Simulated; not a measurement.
What does the program print for the nuclei with this input?

The cell is a computed structure from the Materials Project (it need not be an observed phase).

```yaml
crystal:
  lattice:
    - [6.92369091, 0.0, 0.0]
    - [0.0, 6.92369091, 0.0]
    - [0.0, 0.0, 7.07714131]
  atoms:
    - { symbol: Na, position: [0.0, 0.5, 0.41967521] }
    - { symbol: Na, position: [0.5, 0.0, 0.58032479] }
    - { symbol: Na, position: [0.5, 0.0, 0.08032479] }
    - { symbol: Na, position: [0.0, 0.5, 0.91967521] }
    - { symbol: Na, position: [0.0, 0.0, 0.0] }
    - { symbol: Na, position: [0.5, 0.5, 0.5] }
    - { symbol: P, position: [0.0, 0.0, 0.5] }
    - { symbol: P, position: [0.5, 0.5, 0.0] }
    - { symbol: S, position: [0.30981047, 0.3484715, 0.1658804] }
    - { symbol: S, position: [0.3484715, 0.69018953, 0.8341196] }
    - { symbol: S, position: [0.6515285, 0.30981047, 0.8341196] }
    - { symbol: S, position: [0.80981047, 0.1515285, 0.3341196] }
    - { symbol: S, position: [0.19018953, 0.8484715, 0.3341196] }
    - { symbol: S, position: [0.69018953, 0.6515285, 0.1658804] }
    - { symbol: S, position: [0.1515285, 0.19018953, 0.6658804] }
    - { symbol: S, position: [0.8484715, 0.80981047, 0.6658804] }
kpoints:
  mp_grid: { grid: [4, 4, 4] }
scf:
  occupations: { method: fermi_dirac, width: 0.02 }
hamiltonian:
  xc: pbe
  pseudopotentials: { kind: paw }
output:
  forces: true
  stress: true
  populations: true
  efg:
    quadrupole_moments_barn: { Na: 0.104, S: -0.0694 }
    contact_densities: true
```

```sh
dft run input.yaml --threads 1 --pin off --max-ram 2560MiB --backend cpu --events-out ev --progress --plain --runs-dir out
```

Of the output, the block on the nuclei alone is shown; the set-up, the SCF iterations, energies, forces and stress are cut. One atom of each set with nearly equal values is shown.

```
--- PAW observables at the nuclei: V_zz in 10²¹ V/m², potentials from the cell's mean, atoms counted from 1 ---
  atom   1  Na V_zz =    -0.910600   η = 0.1731   by run symmetry: allowed   C_q = -2.2899 MHz
            electrostatic potential = -976.400029 V   contact ρ = 5904.528204 e/Å³
  atom   5  Na V_zz =    -0.975665   η = 0.0000   by run symmetry: allowed   C_q = -2.4535 MHz
            electrostatic potential = -976.147525 V   contact ρ = 5904.365632 e/Å³
  atom   7  P  V_zz =    +0.060026   η = 0.0000   by run symmetry: allowed
            electrostatic potential = -1487.660189 V   contact ρ = 16016.337861 e/Å³
  atom   9  S  V_zz =   +19.209706   η = 0.0684   by run symmetry: allowed   C_q = -32.2355 MHz
            electrostatic potential = -1630.559583 V   contact ρ = 19767.872927 e/Å³
```

The run took 27 s of wall time (27 s of CPU time) and 0.7 GiB at its peak, on 1 thread of Intel Xeon 6975P-C (Granite Rapids) (x86_64; 48 cores open to the job, memory cap 2.5 GiB, no GPU), a shared host with a load of 0.5 a core.

The largest force is 0.3 eV/Å, so the atoms aren't at the calculated equilibrium and relaxing them would move these values.
